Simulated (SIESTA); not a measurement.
Runs of SIESTA 5.4.2 on HfPbO3. The structure is cubic, space group Pm-3m (No. 221). Conventional cell: a = 4.155 Å, b = 4.155 Å, c = 4.155 Å, α = 90.00°, β = 90.00°, γ = 90.00°. Around Pb (site symmetry m-3m) lie 12 O at 2.94 Å. Hf (site symmetry m-3m) has 6 O at 2.08 Å as nearest neighbours. O (site symmetry 4/mmm) is surrounded by 2 Hf at 2.08 Å. The cell comes from a database or a generator and needn't be the stable form of this composition.

```tsv
task	level	potentials or basis	k mesh	gap on the mesh (eV)	pressure (GPa)	V0 of scaled cells (Å³/atom)	B0 (GPa)
band structure	LDA	PseudoDojo 0.4 standard (LDA files), DZP (energy shift 0.003 Ry; two zetas on semicore shells)	7 × 7 × 7	(a)	(b)	-	-
band structure	PBEsol	PseudoDojo 0.4 standard (PBEsol files), DZP (energy shift 0.003 Ry; two zetas on semicore shells)	7 × 7 × 7	2.58	-3.5	-	-
equation of state	PBEsol	PseudoDojo 0.4 standard (PBEsol files), DZP (energy shift 0.003 Ry; two zetas on semicore shells)	5 × 5 × 5	-	-	14.06	180
equation of state	LDA	PseudoDojo 0.4 standard (LDA files), DZP (energy shift 0.003 Ry; two zetas on semicore shells)	5 × 5 × 5	-	-	13.68	193
```

Alike in all rows: no spin polarisation; cell as given; smearing fermi-dirac 0.05 eV; grid cutoff 800 Ry; energy shift 0.003 Ry.

**Question.** Estimate the missing entries.

**Answer.** (a) 2.57; (b) -8.4.

Caveats: short orbitals over semicore shells can move pressures by several GPa; the basis of atomic orbitals isn't converged, which shifts pressures, moduli and gaps; spin-orbit coupling is left out, which as a rule narrows the gap of such compounds by several tenths of an eV (some runs); the mesh misses the band edges, which the band path finds closer together (some runs).

A k mesh can miss the band edges, and the runs leave out spin-orbit coupling on Hf, Pb.

Not every run made on this cell is shown here.

Wall times with 5 atoms in the input: LDA band structure, 2.2 min; PBEsol band structure, 2.3 min; PBEsol equation of state, 12 min; LDA equation of state, 15 min. They ran on one thread of Arm Neoverse V1 or Arm Neoverse V2. This isn't a like-for-like benchmark. The hosts were shared, so the times are rough.
